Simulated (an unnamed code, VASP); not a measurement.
Two plane-wave programs on MgB2H8

Contents of INCAR:

```
SYSTEM = MgB2H8
PREC = Accurate
ENCUT = 520
EDIFF = 1E-8
ISMEAR = -1
SIGMA = 0.02
LREAL = Auto
LASPH = .True.
NELM = 80
ALGO = Fast
ISIF = 2
LWAVE = .False.
LCHARG = .False.
GGA = PE
LEFG = .True.
NBANDS = 33
```

The input KPOINTS:

```
regular mesh
0
Gamma
  5 5 5
  0 0 0
```

Contents of POSCAR:

```
MgB2H8
1.0
   -4.1216680000      4.1216680000      5.0276680000
    4.1216680000     -4.1216680000      5.0276680000
    4.1216680000      4.1216680000     -5.0276680000
Mg B H
2 4 16
Direct
    0.2500000000      0.7500000000      0.5000000000
    0.0000000000      0.0000000000      0.0000000000
    0.6188720000      0.8494645000      0.7694075000
    0.0800570000      0.8494645000      0.2305925000
    0.1505355000      0.3811280000      0.2305925000
    0.1505355000      0.9199430000      0.7694075000
    0.4799360000      0.7285950000      0.7513410000
    0.9772540000      0.7285950000      0.2486590000
    0.2714050000      0.5200640000      0.2486590000
    0.2714050000      0.0227460000      0.7513410000
    0.2721660000      0.9149580000      0.3572080000
    0.5577500000      0.9149580000      0.6427920000
    0.0850420000      0.7278340000      0.6427920000
    0.0850420000      0.4422500000      0.3572080000
    0.7182050000      0.0021820000      0.9670130000
    0.0351690000      0.7511920000      0.0329870000
    0.0351690000      0.0021820000      0.2839770000
    0.7182050000      0.7511920000      0.7160230000
    0.2488080000      0.2817950000      0.2839770000
    0.9978180000      0.9648310000      0.7160230000
    0.2488080000      0.9648310000      0.9670130000
    0.9978180000      0.2817950000      0.0329870000
```

Input for the unnamed code:

```yaml
crystal:
  lattice:
    - [-4.121668, 4.121668, 5.027668]
    - [4.121668, -4.121668, 5.027668]
    - [4.121668, 4.121668, -5.027668]
  atoms:
    - { symbol: Mg, position: [0.25, 0.75, 0.5] }
    - { symbol: Mg, position: [0.0, 0.0, 0.0] }
    - { symbol: B, position: [0.618872, 0.8494645, 0.7694075] }
    - { symbol: B, position: [0.080057, 0.8494645, 0.2305925] }
    - { symbol: B, position: [0.1505355, 0.381128, 0.2305925] }
    - { symbol: B, position: [0.1505355, 0.919943, 0.7694075] }
    - { symbol: H, position: [0.479936, 0.728595, 0.751341] }
    - { symbol: H, position: [0.977254, 0.728595, 0.248659] }
    - { symbol: H, position: [0.271405, 0.520064, 0.248659] }
    - { symbol: H, position: [0.271405, 0.022746, 0.751341] }
    - { symbol: H, position: [0.272166, 0.914958, 0.357208] }
    - { symbol: H, position: [0.55775, 0.914958, 0.642792] }
    - { symbol: H, position: [0.085042, 0.727834, 0.642792] }
    - { symbol: H, position: [0.085042, 0.44225, 0.357208] }
    - { symbol: H, position: [0.718205, 0.002182, 0.967013] }
    - { symbol: H, position: [0.035169, 0.751192, 0.032987] }
    - { symbol: H, position: [0.035169, 0.002182, 0.283977] }
    - { symbol: H, position: [0.718205, 0.751192, 0.716023] }
    - { symbol: H, position: [0.248808, 0.281795, 0.283977] }
    - { symbol: H, position: [0.997818, 0.964831, 0.716023] }
    - { symbol: H, position: [0.248808, 0.964831, 0.967013] }
    - { symbol: H, position: [0.997818, 0.281795, 0.032987] }
kpoints:
  mp_grid: { grid: [5, 5, 5] }
scf:
  occupations: { method: fermi_dirac, width: 0.02 }
hamiltonian:
  xc: pbe
  pseudopotentials: { kind: paw }
output:
  forces: true
  stress: true
  populations: true
  efg:
    quadrupole_moments_barn: { Mg: 0.1994, B: 0.04059, H: 0.00285783 }
    contact_densities: true
  write_density: true
  write_potential: true
  elf: true
  volumetric_format: npy
```

The cell comes from a database or a generator and needn't be the stable form of this composition.

Alike in both runs: task electric field gradients; functional PBE; k mesh 5 × 5 × 5; occupations fermi-dirac, width 0.02 eV; no spin polarisation.

|  | VASP | unnamed code |
| --- | --- | --- |
| version | VASP 6.6.1 | unnamed code |
| potentials or method | VASP PAW PBE potentials, release 64 (Mg, B, H) | plane-wave PAW, scalar-relativistic |
| plane-wave cutoff (eV) | 520 | 420 |
| valence electrons in the cell | 32 | 48 |

VASP gave:

- gap on the k mesh at the Fermi level (eV): 6.58
- pressure (GPa): -0.3
- rms of the force components (eV/Å): 0.027
- Vzz of the field gradient on the site that differs most (V/Å²): -4.7

Q: Which values does the unnamed code return?

A: gap on the k mesh at the Fermi level (eV): 6.58; pressure (GPa): -0.2; rms of the force components (eV/Å): 0.026; Vzz of the field gradient on the site that differs most (V/Å²): -6.2.

Atom by atom the forces differ by 0.007 eV/Å (rms over components). The two sets of potentials don't hold the same shells in valence. The unnamed code warned: «xc_potential_rough_in_thin_density».

Caveats: an odd mesh through Γ misses points on the zone boundary, where band edges often lie. PBE gaps usually lie below the measured ones, often by a third to a half.

How long it took:

- unnamed code: 34 s of wall time on 1 thread of an Arm Neoverse V2, started by `dft run input.yaml --threads 1 --pin off --max-ram 2560MiB --backend cpu --events-out ev --progress --plain --runs-dir out`.

Each time is that of a single run on a shared host, so it is rough. A time includes anything else that the run computed. The unnamed code was a development build.
